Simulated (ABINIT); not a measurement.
# ZrC (Fm-3m) in ABINIT: settings compared, part 2 of 2

ABINIT 10.8.3 (patched build). The steps go on from the part before.

**5. Band structure, LDA-PZ, spin-orbit coupling, no magnetisation**

run.abi reads:

```
# Datasets: ground state, then fixed potential
ndtset 2

# Pseudopotentials
pp_dirpath "./"
pseudos "Zr.LDA_PW-JTH.xml, C.LDA_PW-JTH.xml"

# Structure
acell 6.3204064841 6.3204064841 6.3204064841
rprim
     0.0000000000     0.7071067812     0.7071067812
     0.7071067812     0.0000000000     0.7071067812
     0.7071067812     0.7071067812     0.0000000000
ntypat 2
znucl 40 6
natom 2
typat 1 2
xred
     0.5000000000     0.5000000000     0.5000000000
     0.0000000000     0.0000000000     0.0000000000

# Plane-wave basis
ecut 20.0
pawecutdg 40.0

# Exchange and correlation
ixc 2

# Bands and occupations
occopt 3
tsmear 0.00183747

# Spin
nspinor 2
nspden 1
pawspnorb 1

# SCF cycle
nstep 100

# Output
iomode 3
prtwf 0
prteig 0
prtebands 0
enunit 1
prtden1 1

# Dataset 1
kptopt1 4
ngkpt1 10 10 10
nshiftk1 1
shiftk1 0.0 0.0 0.0
nband1 24
tolvrs1 1.0e-9

# Dataset 2: bands along G-X-W-K-G-L-U-W-L-K
iscf2 -2
getden2 1
nband2 36
nbdbuf2 8
tolwfr2 1.0e-11
kptopt2 -9
ndivsm2 8
prteig2 1
kptbounds2
     0.0000000000     0.0000000000     0.0000000000
     0.5000000000     0.0000000000     0.5000000000
     0.5000000000     0.2500000000     0.7500000000
     0.3750000000     0.3750000000     0.7500000000
     0.0000000000     0.0000000000     0.0000000000
     0.5000000000     0.5000000000     0.5000000000
     0.6250000000     0.2500000000     0.6250000000
     0.5000000000     0.2500000000     0.7500000000
     0.5000000000     0.5000000000     0.5000000000
     0.3750000000     0.3750000000     0.7500000000
```

Potentials or basis: JTH PAW LDA v2.0.

Launch:

```console
$ abinit run.abi > log 2>&1
```

run.abo:

```text
.Version 10.8.3 of ABINIT
 DATASET    1 : space group F4 3 2 (#209); Bravais cF (face-center cubic)
================================================================================
 Values of the parameters that define the memory need for DATASET  1.
     intxc =       0    ionmov =       0      iscf =      17    lmnmax =      18
     lnmax =       6     mgfft =      27  mpssoang =       3    mqgrid =    3001
     natom =       2  nloc_mem =       2    nspden =       1   nspinor =       2
    nsppol =       1      nsym =      24    n1xccc =       1    ntypat =       2
    occopt =       3   xclevel =       1
       mpw =         779          nfft =       19683          nkpt =          55
 PAW method is used; the additional fine FFT grid is defined by:
   mgfftf=        36    nfftf =     46656
================================================================================
================================================================================

 DATASET    2 : space group F4 3 2 (#209); Bravais cF (face-center cubic)
================================================================================
 Values of the parameters that define the memory need for DATASET  2.
     intxc =       0    ionmov =       0      iscf =      -2    lmnmax =      18
     lnmax =       6     mgfft =      27  mpssoang =       3    mqgrid =    3001
     natom =       2  nloc_mem =       2    nspden =       1   nspinor =       2
    nsppol =       1      nsym =      24    n1xccc =       1    ntypat =       2
    occopt =       3   xclevel =       1
       mpw =         778          nfft =       19683          nkpt =         139
 PAW method is used; the additional fine FFT grid is defined by:
   mgfftf=        36    nfftf =     46656
================================================================================
================================================================================

--------------------------------------------------------------------------------
------------- Echo of variables that govern the present computation ------------
--------------------------------------------------------------------------------
[... 2016 lines left out ...]
 Eigenvalues (   eV  ) for nkpt= 139  k points:
 kpt#   1, nband= 36, wtk=  1.00000, kpt=  0.0000  0.0000  0.0000 (reduced coord)
 -36.90263  -36.90263  -15.87545  -15.87545  -14.09245  -14.09245  -14.09245  -14.09245
   0.01140    0.01140   12.01761   12.01761   12.07765   12.07765   12.07765   12.07765
  12.12963   12.12963   12.12963   12.12963   12.20281   12.20281   13.87159   13.87159
  13.87159   13.87159   18.26813   18.26813   21.54135   21.54135   33.29649   33.29649
  33.29652   33.29661   33.40781   33.40803
 kpt#   2, nband= 36, wtk=  1.00000, kpt=  0.0217  0.0000  0.0217 (reduced coord)
 -36.90205  -36.90205  -15.87729  -15.87729  -14.09567  -14.09567  -14.09381  -14.09381
   0.02567    0.02567   11.84053   11.84053   11.88262   11.88262   11.88693   11.88693
  12.13275   12.13275   12.34614   12.34614   12.39103   12.39103   13.87782   13.87782
  14.04500   14.04500   18.30002   18.30002   21.58060   21.58060   33.10658   33.10660
  33.18335   33.18338   33.35708   33.35711
 kpt#   3, nband= 36, wtk=  1.00000, kpt=  0.0435  0.0000  0.0435 (reduced coord)
 -36.90031  -36.90031  -15.88275  -15.88275  -14.10521  -14.10521  -14.09786  -14.09786
   0.06805    0.06805   11.47814   11.47814   11.63164   11.63164   11.67775   11.67775
  12.07456   12.07456   12.61858   12.61858   12.66111   12.66111   13.89647   13.89647
  14.43710   14.43710   18.39745   18.39745   21.69701   21.69701   32.65330   32.65331
[... 803 lines left out ...]
  18.89259   18.89259   22.66172   22.66172   23.53398   23.53398   24.82550   24.82550
  27.74799   27.74799   30.12409   30.13203
 kpt# 138, nband= 36, wtk=  1.00000, kpt=  0.3839  0.3839  0.7321 (reduced coord)
 -36.78034  -36.78034  -16.24590  -16.24590  -14.64540  -14.64540  -14.39821  -14.39821
   1.90897    1.90897    7.94481    7.94481    8.82886    8.82886    9.45468    9.45468
  12.78905   12.78905   15.76145   15.76145   16.31719   16.31719   18.42169   18.42169
  18.61136   18.61136   22.87033   22.87033   23.30852   23.30852   24.95650   24.95650
  28.14718   28.14719   29.74994   29.75607
 kpt# 139, nband= 36, wtk=  1.00000, kpt=  0.3750  0.3750  0.7500 (reduced coord)
 -36.77928  -36.77928  -16.24818  -16.24818  -14.64578  -14.64578  -14.40371  -14.40371
   1.83160    1.83160    8.10430    8.10430    8.85274    8.85274    9.58610    9.58610
  12.57469   12.57469   15.85877   15.85877   16.37138   16.37138   18.32121   18.32121
  18.47097   18.47097   22.85367   22.85367   23.17162   23.17162   25.19707   25.19707
  28.34421   28.34421   29.61817   29.61934

== END DATASET(S) ==============================================================
================================================================================

 -outvars: echo values of variables after computation  --------
            acell      6.3204064841E+00  6.3204064841E+00  6.3204064841E+00 Bohr
           etotal1    -5.3512956916E+01
            fcart1    -0.0000000000E+00 -0.0000000000E+00 -0.0000000000E+00
                      -0.0000000000E+00 -0.0000000000E+00 -0.0000000000E+00
            rprim      0.0000000000E+00  7.0710678120E-01  7.0710678120E-01
                       7.0710678120E-01  0.0000000000E+00  7.0710678120E-01
                       7.0710678120E-01  7.0710678120E-01  0.0000000000E+00
           strten1     4.2591403132E-04  4.2591403132E-04  4.2591403132E-04
                       0.0000000000E+00  0.0000000000E+00  0.0000000000E+00
           xangst      2.3649999985E+00  2.3649999985E+00  2.3649999985E+00
                       0.0000000000E+00  0.0000000000E+00  0.0000000000E+00
             xred      5.0000000000E-01  5.0000000000E-01  5.0000000000E-01
                       0.0000000000E+00  0.0000000000E+00  0.0000000000E+00
 Calculation completed.
```

What came out:

* Free energy: -1456.1617 eV
* Pressure: -12.5 GPa
* Band gap on the k mesh: none (metal or under the smearing width)
* Valence electrons inside the program's atomic spheres: Zr 9.03; C 2.37

Levels at the corners of the path, in eV from the Fermi level:
| point | band 14 | band 15 | band 16 | band 17 | band 18 | band 19 |
| --- | --- | --- | --- | --- | --- | --- |
| Γ | 0.95 | 0.95 | 0.95 | 1.00 | 1.00 | 1.00 |
| X | -1.76 | -0.01 | -0.01 | 0.11 | 0.11 | 4.35 |
| W | -2.40 | -2.26 | -2.26 | 3.18 | 3.18 | 3.20 |
| K | -2.28 | -1.54 | -1.54 | 1.44 | 1.44 | 4.73 |
| Γ | 0.95 | 0.95 | 0.95 | 1.00 | 1.00 | 1.00 |
| L | -2.89 | -2.87 | -2.87 | 4.35 | 4.35 | 4.36 |
| U | -2.28 | -1.54 | -1.54 | 1.44 | 1.44 | 4.73 |
| W | -2.40 | -2.26 | -2.26 | 3.18 | 3.18 | 3.20 |
| L | -2.89 | -2.87 | -2.87 | 4.35 | 4.35 | 4.36 |
| K | -2.28 | -1.54 | -1.54 | 1.44 | 1.44 | 4.73 |

**6. Equation of state, PBEsol**

run.abi reads:

```
# Datasets: one volume each
ndtset 7
getwfk -1
scalecart1 3*0.9795861087
scalecart2 3*0.9864848297
scalecart3 3*0.9932883884
scalecart4 3*1.0000000000
scalecart5 3*1.0066227096
scalecart6 3*1.0131594038
scalecart7 3*1.0196128224

# Pseudopotentials
pp_dirpath "./"
pseudos "Zr.GGA_PBE-JTH.xml, C.GGA_PBE-JTH.xml"

# Structure
acell 6.3204064841 6.3204064841 6.3204064841
rprim
     0.0000000000     0.7071067812     0.7071067812
     0.7071067812     0.0000000000     0.7071067812
     0.7071067812     0.7071067812     0.0000000000
ntypat 2
znucl 40 6
natom 2
typat 1 2
xred
     0.5000000000     0.5000000000     0.5000000000
     0.0000000000     0.0000000000     0.0000000000

# Plane-wave basis
ecut 26.0
pawecutdg 48.0

# k points
kptopt 1
ngkpt 10 10 10
nshiftk 1
shiftk 0.0 0.0 0.0

# Exchange and correlation
ixc -116133

# Bands and occupations
nband 12
occopt 3
tsmear 0.05 eV

# SCF cycle
nstep 100
tolvrs 1.0e-9

# Output
iomode 3
prtwf 1
prtden 0
prteig 0
prtebands 0
```

Potentials or basis: JTH PAW PBE v2.0.

Launch:

```console
$ abinit run.abi > log 2>&1
```

It converged, with:

```yaml
Equilibrium_volume: 12.72 Å³/atom
Bulk_modulus: 236 GPa
Pressure_derivative_of_the_bulk_modulus: 4.1
```

Energy against volume, from the lowest point:
```csv
volume (Å³/atom),energy (meV/atom)
12.434,4.98
12.699,0.00
12.963,3.17
13.228,13.74
13.493,30.94
13.757,54.10
14.022,82.62
```

Caveat: pressures at fixed basis lie under the slope of the energies; the PAW data sets were made with another functional, which shifts forces and pressure a little.

**7. Overview**

```csv
task,level,potentials or basis,spin,cutoff (eV),fine-grid cutoff,gap on the mesh (eV),pressure (GPa),V0 of scaled cells (Å³/atom),B0 (GPa)
equation of state,BLYP,JTH PAW PBE v2.0,off,517,1034.03 eV,-,-,13.49,206
band structure,RPBE,JTH PAW PBE v2.0,off,517,1034.03 eV,none,0.1,-,-
band structure,BP86,JTH PAW PBE v2.0,"SOC, no magnetisation",517,1034.03 eV,none,-2.2,-,-
band structure,LDA-PZ,JTH PAW LDA v2.0,"SOC, no magnetisation",544,1088.46 eV,none,-12.5,-,-
equation of state,PBEsol,JTH PAW PBE v2.0,off,707,1306.15 eV,-,-,12.72,236
```

Alike in all rows: cell as given; k mesh 10 × 10 × 10; smearing fermi-dirac 0.05 eV.

Caveats: the PAW data sets were made with another functional, which shifts forces and pressure a little (some runs); pressures at fixed basis lie under the slope of the energies (some runs).

Total energies depend on the potentials used, so only differences within one code and one set of settings carry meaning.
